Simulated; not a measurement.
## LiZn, one cell by several methods

```
Li Zn
1.0
     0.00000    3.11100    3.11100
     3.11100    0.00000    3.11100
     3.11100    3.11100    0.00000
Li Zn
2 2
Direct
  0.50000 0.50000 0.50000
  0.75000 0.75000 0.75000
  0.00000 0.00000 0.00000
  0.25000 0.25000 0.25000
```

Atoms are numbered in the order listed.

The cell is COD entry 1539532, as deposited and not checked against the literature; nothing was relaxed. It is an old determination, and later ones may differ.

All numbers are computed: DFT, PBE, PAW with the program's default frozen-core files, scalar-relativistic; DFT, PBE, all-electron PAW with datasets made for the crystal, scalar-relativistic; DFT, PBE, all-electron LAPW, scalar-relativistic.

For PAW: a Γ-centred 9×9×9 k mesh, Fermi–Dirac smearing of 0.08 eV, cutoff 420 eV, no spin polarisation. The crystal-made all-electron datasets (AE datasets) take a cutoff of 240 eV at this cell. LAPW targets a basis error of 0.5 meV/atom. The runs share mesh, smearing and spin set-up. Plane-wave (PAW) pressures include the program's estimate of the Pulay term.

Stress and pressure are positive in compression.

Levels count from the Fermi level.

| quantity | PAW | AE datasets | LAPW |
| --- | --- | --- | --- |
| pressure (GPa) | -1.17 | -1.17 | -1.17 |
| highest filled level at U (eV) | -0.361 | -0.361 | -0.361 |
| lowest empty level at U (eV) | 2.696 | 2.695 | 2.695 |
| highest filled level at L (eV) | -3.701 | -3.699 | -3.699 |
| lowest empty level at L (eV) | 1.754 | 1.754 | 1.754 |
| highest filled level at X (eV) | -0.924 | -0.924 | -0.924 |
| lowest empty level at X (eV) | 2.565 | 2.565 | 2.565 |

Timing: 3 timed runs behind this (inputs of 4 atoms) needed 20 to 41 s of wall time each, on one thread (processor not recorded). The program was a development build.
